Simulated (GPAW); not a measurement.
Crystal: ZrSeS.

```
Zr Se S
1.0
     3.75002    0.00000    0.00000
    -1.87501    3.24762    0.00000
     0.00000    0.00000    6.23482
Zr Se S
1 1 1
Direct
  0.00000 0.00000 0.01251
  0.66667 0.33333 0.75338
  0.33333 0.66667 0.23411
```

The cell comes from a database or a generator and needn't be the stable form of this composition.

Base run:

* Program: GPAW 26.7.0
* Functional: PBEsol
* Potentials or basis: PAW data sets generated in the run's folder for this functional
* Cutoff: 600 eV
* Basis: pw
* k mesh: 7 × 7 × 4
* Occupations: fermi-dirac, width 0.05 eV
* Spin: no spin polarisation
* Hubbard terms: Zr d U = 4 eV

Its results: band gap on the k mesh 1.26 eV, indirect (least direct gap 2.05 eV); pressure 0.8 GPa; largest force 0.245 eV/Å.

Q: After a change of settings the same cell gave: band gap on the k mesh 0.95 eV, indirect (least direct gap 1.61 eV); pressure -1.0 GPa; largest force 0.018 eV/Å. Which change was it?
A. k mesh from 7 × 7 × 4 to 8 × 8 × 5; hubbard terms from Zr d U = 4 eV to none
B. hubbard terms from Zr d U = 4 eV to Zr d U = 2 eV
C. hubbard terms from Zr d U = 4 eV to none; band points from 80 to 100
D. hubbard terms from Zr d U = 4 eV to Zr d U = 6 eV

A: B.

Caveats: this functional lacks dispersion, which binds the layers, so the pressure and a relaxed spacing across them are unreliable.

Not every run made on this cell is shown here.

Wall time of the runs with 3 atoms in the input: PBEsol single point, 44 s on one thread of Arm Neoverse V2; PBEsol band structure, 1.8 min on one thread of Arm Neoverse V2; PBEsol+U band structure (6 runs), 2 to 2.2 min each on one thread of Arm Neoverse V1. Each time covers all that its run computed. The hosts were shared with other jobs.
